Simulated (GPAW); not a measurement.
The system is TiZn3.

```xyz
4
Lattice="3.8808 0.0000 0.0000 0.0000 3.8808 0.0000 0.0000 0.0000 3.8808" Properties=species:S:1:pos:R:3 pbc="T T T"
Zn    1.9404    0.0000    1.9404
Zn    1.9404    1.9404    0.0000
Zn    0.0000    1.9404    1.9404
Ti    0.0000    0.0000    0.0000
```

The cell comes from a database or a generator and needn't be the stable form of this composition.

- Program: GPAW 26.7.0
- Task: single point
- Functional: PBE
- Potentials or basis: GPAW PAW data sets (gpaw-data 1.2.1)
- Cutoff: 600 eV
- Basis: pw
- k mesh: 7 × 7 × 7
- Occupations: fermi-dirac, width 0.05 eV
- Spin: no spin polarisation

On this cell: pressure 3.1 GPa; largest force zero by symmetry; band gap on the k mesh none (metal or under the smearing width).

The same run follows on a disturbed copy (atoms moved at random, drawn with an rms of 0.05 Å):

```
CELL_PARAMETERS angstrom
3.88083 0.00000 0.00000
0.00000 3.88083 0.00000
0.00000 0.00000 3.88083
ATOMIC_POSITIONS crystal
Zn 0.51356 0.00707 0.49171
Zn 0.50146 0.50608 0.99903
Zn 0.99393 0.49781 0.50381
Ti 0.00005 0.99231 0.00831
```

**Question.** What does the disturbed cell give?

**Answer.** The energy (extrapolated to zero smearing) moves by +7.5 meV/atom; pressure 3.3 GPa; largest force 0.548 eV/Å; band gap on the k mesh none (metal or under the smearing width).

Forces in eV/Å, atoms in the order of the input:
```
Zn  -0.330 -0.114  0.294
Zn  -0.092 -0.197  0.010
Zn   0.201 -0.035  0.059
Ti   0.221  0.346 -0.363
```

Stress tensor (GPa, compression positive):
```
 3.43  0.09 -0.21
 0.09  3.28  0.02
-0.21  0.02  3.26
```

Run times: of two timed runs behind this (PBE single point; inputs of 4 atoms), the shorter took 28 s of wall time and the longer 3.4 min, on one thread of Intel Xeon Platinum 8488C (Sapphire Rapids). The hosts were shared with other jobs, which can slow a run.
